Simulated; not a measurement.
# HgF2: distorted cells

Method: DFT PBEsol, scalar-relativistic, plane waves, PAW.

Settings: cutoff 420 eV, Γ-centred mesh 8×8×8 on the computed 3-atom cell, Gaussian smearing of 0.02 eV; no spin polarisation.

Reference cell:

```
CELL_PARAMETERS angstrom
0.00000 2.77000 2.77000
2.77000 0.00000 2.77000
2.77000 2.77000 0.00000
ATOMIC_POSITIONS crystal
Hg 0.00000 0.00000 0.00000
F 0.25000 0.25000 0.25000
F 0.75000 0.75000 0.75000
```

Each variant moves atoms of this cell by the vectors given, if any (Å), and then applies a symmetric strain (tensor components, Cartesian axes). The reference cell isn't relaxed at this level. Energies are per atom at zero smearing, counted from the lowest variant. Pressure is positive in compression.

1. strain (xx yy zz yz xz xy, %) 0.82 0.40 -0.14 -0.22 0.47 -0.41; moves: Hg1 (-0.195, -0.012, 0.046); F2 (0.093, 0.036, -0.074); F3 (0.102, -0.024, 0.028)
2. no strain; moves: Hg1 (0.000, 0.150, 0.000)
3. strain (xx yy zz yz xz xy, %) 0.84 -0.46 -2.81 -1.17 -0.10 1.45; moves: Hg1 (-0.013, 0.000, -0.013); F2 (-0.020, -0.012, -0.009); F3 (0.033, 0.012, 0.023)
4. strain (xx yy zz yz xz xy, %) 0.63 0.63 0.63 0.00 0.00 0.00
5. strain (xx yy zz yz xz xy, %) 2.46 2.46 2.46 0.00 0.00 0.00
6. no strain; moves: F2 (0.116, -0.192, 0.014)
7. strain (xx yy zz yz xz xy, %) -2.24 -2.24 -2.24 0.00 0.00 0.00
8. strain (xx yy zz yz xz xy, %) 1.72 1.72 1.72 0.00 0.00 0.00

```csv
result,ΔE (meV/atom),P (GPa),largest force (eV/Å),gap on mesh (eV)
A,20.8,-6.19,0.00,0.80
B,25.0,1.29,0.78,0.68
C,74.5,3.84,1.57,0.61
D,0.0,-1.89,0.00,0.80
E,20.0,8.08,0.00,0.79
F,13.4,0.99,0.61,0.75
G,6.2,2.88,0.21,0.73
H,9.7,-4.61,0.00,0.80
```

Problem. Which variant gave which result?

Solution. A is 5, B is 6, C is 1, D is 4, E is 7, F is 2, G is 3, H is 8.

Spin-orbit coupling is left out, which matters for the bands of heavy elements.

Cost: 8 timed runs behind this (PBEsol single point; inputs of 3 atoms) needed 2.8 to 39 s of wall time each (median 5.8 s), on one thread (processor not recorded). Launch command: `dft run input.yaml --threads 1 --pin off --max-ram 1331MiB --backend cpu --events-out ev --progress --plain --runs-dir out`. The program was a development build.
